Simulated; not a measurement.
# How far is PAW off for ZrRh?

```
CELL_PARAMETERS angstrom
3.32795 0.00000 0.00000
0.00000 3.32795 0.00000
0.00000 0.00000 3.29500
ATOMIC_POSITIONS crystal
Zr 0.50000 0.50000 0.50000
Rh 0.00000 0.00000 0.00000
```

Atom numbers follow the list: Zr1, Rh2.

The conventional cell has a = 3.328 Å, b = 3.328 Å, c = 3.295 Å, α = 90.00°, β = 90.00°, γ = 90.00°. Zr (atom 1) has 8 Rh at 2.87 Å and 2 Zr at 3.29 Å as nearest neighbours. Around Rh (atom 2) lie 8 Zr at 2.87 Å and 2 Rh at 3.29 Å.

The cell comes from COD entry 1523579, which wasn't checked; take it as a given geometry. The listed cell was then made from it by scaling, straining or moving an atom.

Spin polarisation is left out, and whether a magnetic state lies lower isn't shown here.

Levels of theory: DFT, PBEsol, PAW with the program's default frozen-core files, scalar-relativistic; DFT, PBEsol, all-electron PAW with datasets made for the crystal, scalar-relativistic; DFT, PBEsol, all-electron LAPW, scalar-relativistic.

For PAW: a Γ-centred 11×11×11 k mesh, Fermi–Dirac smearing of 0.05 eV, cutoff 420 eV, no spin polarisation; the PAW files were made with PBE, and the program remakes their frozen cores for this functional. The crystal-made all-electron datasets (AE datasets) take a cutoff of 260 eV at this cell. LAPW targets a basis error of 1 meV/atom. The runs share mesh, smearing and spin set-up. Plane-wave (PAW) pressures include the program's estimate of the Pulay term.

Stress and pressure are positive in compression.

The change that made this cell: equal xx and yy strain of +1 %.

```tsv
quantity	PAW	AE datasets	LAPW
pressure (GPa)	-9.04	-9.04	-9.04
stress xx (GPa)	-9.07	-9.06	-9.07
stress zz (GPa)	-8.98	-8.98	-8.98
```

PAW's pressure differs from the LAPW value by about 0.01 GPa or less.

Time and hardware: 3 timed runs behind this (inputs of 2 atoms) took 7.6 to 48 s of wall time each, on one thread of Arm Neoverse V1. Launch command: `dft run input.yaml --threads 1 --pin off --max-ram 3072MiB --backend cpu --events-out ev --progress --plain --runs-dir out`. The hosts were shared, so the times are rough. The program was a development build.
